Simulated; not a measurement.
# Sr₂ZnWO₆: ¹⁷O NMR of the central transition

Cell: a computed structure from the Materials Project (it need not be an observed phase), taken as it stands.

Space group P2_1/c (No. 14); a = 5.7365, b = 5.6753, c = 9.8717 Å, β = 125.43°.

```
site  Wyckoff  site symmetry       x       y       z
  Sr       4e              1  0.7466  0.9871  0.7500
  Zn       2c             -1  0.0000  0.0000  0.5000
   W       2b             -1  0.5000  0.5000  0.5000
  O9       4e              1  0.3099  0.2405  0.5297
 O13       4e              1  0.2719  0.7206  0.5300
 O17       4e              1  0.7962  0.5053  0.7390
```

One atom of each set is listed.

All values are calculated (DFT, PBE, plane waves and PAW, scalar-relativistic, 420 eV cutoff, Γ-centred 5×4×3 k-points, Fermi–Dirac smearing 0.02 eV), not measured.

¹⁷O has I = 5/2 and Q = -25.58 mb (Pyykkö 2018); at 16.4 T its Larmor frequency is ν₀ = 94.7 MHz. Only the quadrupole interaction is simulated: positions count from each site's isotropic chemical shift, and J coupling is left out, as are shift anisotropy and dipolar coupling, which fast spinning averages.

(1) Simulate the second-order pattern (fast magic-angle spinning, Gaussian broadening 0.02 kHz) of site O9 (1 W at 1.95 Å, 1 Zn at 2.12 Å, angle 164°; also 4 Sr at 2.60–3.18 Å).

## Answers

(1) The calculation gives C_Q = -1.87 MHz and η = 0.23, so ν_Q = 0.280 MHz and the centre of gravity lies at -2.37 ppm (-0.225 kHz).

offset (kHz), height and a bar:
```
  -0.5791          0 
  -0.5547          4 #
  -0.5303          8 ##
  -0.5059          8 ##
  -0.4816          8 ##
  -0.4572          9 ###
  -0.4328          9 ###
  -0.4085         10 ###
  -0.3841         29 #########
  -0.3597         50 ###############
  -0.3353         75 ######################
  -0.3110         86 ##########################
  -0.2866         65 ###################
  -0.2622         58 #################
  -0.2378         56 #################
  -0.2135         57 #################
  -0.1891         59 ##################
  -0.1647         65 ####################
  -0.1403         81 ########################
  -0.1160        100 ##############################
  -0.0916         74 ######################
  -0.0672         60 ##################
  -0.0428         21 ######
  -0.0185          0
```

At O9 V_zz points along the line of its two bonds (within 7°).

The largest force is 0.5 eV/Å, so the atoms aren't at the calculated equilibrium and relaxing them would move these values. Without spin–orbit coupling the gradients at and beside W can be off by some per cent, at some sites by more.

Run time: the run behind this (20 atoms in its input) took 73 s of wall time on one thread of Arm Neoverse V2. Launch command: `dft run input.yaml --threads 1 --pin off --max-ram 2560MiB --backend cpu --events-out ev --progress --plain --runs-dir out`. The host was shared, and the program was a development build.
